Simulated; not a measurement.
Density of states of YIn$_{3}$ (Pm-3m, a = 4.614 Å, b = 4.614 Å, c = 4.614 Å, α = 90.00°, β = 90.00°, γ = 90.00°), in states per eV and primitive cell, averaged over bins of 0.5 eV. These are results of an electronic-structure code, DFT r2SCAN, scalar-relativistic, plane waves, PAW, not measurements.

Settings: cutoff 500 eV, Γ-centred mesh 10×10×10 on the computed 4-atom cell, Gaussian smearing of 0.10 eV; no spin polarisation.

The cell is relaxed at this level. The states (both spins) are summed by tetrahedra on a 15×15×15 mesh at the self-consistent density. Energies are bin centres; the table starts no lower than −8 eV and ends at 6 eV, or lower where the solved bands end.

It is a metal at this level.

```
E − E_F (eV) total In 5p Y 4d In 5s Y 5s
       -7.80   0.88   0.35  0.04   0.43  0.03
       -7.30   0.75   0.32  0.07   0.33  0.02
       -6.80   0.83   0.36  0.08   0.33  0.04
       -6.30   0.94   0.40  0.08   0.40  0.04
       -5.80   1.48   0.58  0.12   0.71  0.03
       -5.30   1.58   0.51  0.23   0.78  0.01
       -4.80   1.26   0.42  0.22   0.58  0.01
       -4.30   0.92   0.32  0.17   0.40  0.01
       -3.80   0.81   0.32  0.16   0.30  0.01
       -3.30   1.23   0.69  0.20   0.27  0.04
       -2.80   1.41   0.90  0.23   0.21  0.04
       -2.30   1.84   1.29  0.33   0.16  0.03
       -1.80   2.58   1.72  0.65   0.13  0.02
       -1.30   2.39   1.30  0.89   0.14  0.01
       -0.80   1.47   0.73  0.59   0.11  0.01
       -0.30   1.73   0.77  0.62   0.28  0.02
        0.20   1.34   0.61  0.40   0.27  0.02
        0.70   1.97   0.91  0.57   0.40  0.02
        1.20   1.76   0.78  0.62   0.26  0.02
        1.70   2.16   0.80  0.93   0.29  0.06
        2.20   2.89   0.81  1.53   0.34  0.10
        2.70   4.21   0.92  2.48   0.39  0.25
        3.20   3.79   0.88  2.05   0.54  0.13
        3.70   2.74   0.66  1.21   0.54  0.13
        4.20   3.30   1.12  1.17   0.55  0.13
        4.70   2.83   1.27  0.75   0.33  0.15
        5.20   2.51   1.25  0.45   0.27  0.15
```

The columns after the total are the main Löwdin projections on the occupied valence shells of the potentials; 2 others are left out. The rest of the total lies in those, in shells that are empty in the free atom, which aren't projected, and between the atoms.

Cost: 1 run of about 1.1 core-minutes, on AMD EPYC 7R43 (Zen 3) (shared hosts).